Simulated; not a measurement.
BaP₄Au₂: the gap from level to level

A database entry relaxed whole under r2SCAN at zero pressure (Fddd, No. 70):

```
Ba P Au
1.0
     0.00000    4.51785   11.17001
     3.23012    0.00000   11.17001
     3.23012    4.51785    0.00000
Ba P Au
2 8 4
Cartesian
  4.8452 6.7768 16.7550
  3.2301 4.5179 11.1700
  0.3981 3.4904 9.4060
  2.8321 1.0275 9.4060
  0.3981 1.0275 1.7640
  2.8321 3.4904 1.7640
  1.2170 3.2864 7.3490
  2.0131 1.2314 7.3490
  1.2170 1.2314 3.8210
  2.0131 3.2864 3.8210
  4.8452 6.7768 20.4236
  4.8452 6.7768 13.0864
  3.2301 4.5179 7.5014
  3.2301 4.5179 14.8386
```

Its volume is 23.29 Å³ an atom, +3.3 % against the entry's 22.54, a measured cell (2013, 293 K).

Single points on this cell with plane-wave PAW DFT (r2SCAN 500 eV, hybrids 420 eV; fermi-dirac occupations of width 0.020 eV; no moments): r2SCAN on a 6×6×6 Γ-centred mesh; r2SCAN with spin-orbit coupling on a 2×2×2 Γ-centred mesh; HSE06 on a 2×2×2 Γ-centred mesh; PBE0 on a 2×2×2 Γ-centred mesh.

Problem. What does each level give for gap and charges?

Solution. The runs give:

```
                          level               gap (eV), or kind  pressure (GPa)  Bader charge of Ba (e)  Bader charge of P (e)  Bader charge of Au (e)
                         r2SCAN                            0.46             0.0                   +1.48                  -0.20                   -0.35
r2SCAN with spin-orbit coupling                            0.50            -0.4                   +1.49                  -0.19                   -0.36
                          HSE06  its mesh misses the band edges            -0.3                   +1.49                  -0.20                   -0.34
                           PBE0  its mesh misses the band edges            -0.4                   +1.50                  -0.21                   -0.33
```

Under r2SCAN the gap is 0.46 eV, over mesh and band path. Spin-orbit coupling moves the r2SCAN gap by +0.04 eV.

Caveats: the relaxation kept the start's symmetry; hybrid pressures are good to a few tenths of a GPa; pressure is positive in compression.

Timing: 5 timed runs behind this (inputs of 14 atoms) took 81 s to 6.8 min of wall time each (median 2.8 min), on 4 threads of Intel Xeon Platinum 8488C (Sapphire Rapids). Launch command: `dft run input.yaml --threads 4 --pin off --max-ram 10240MiB --backend cpu --events-out ev --progress --plain --runs-dir out`. The hosts were shared with other jobs. The program was a development build.
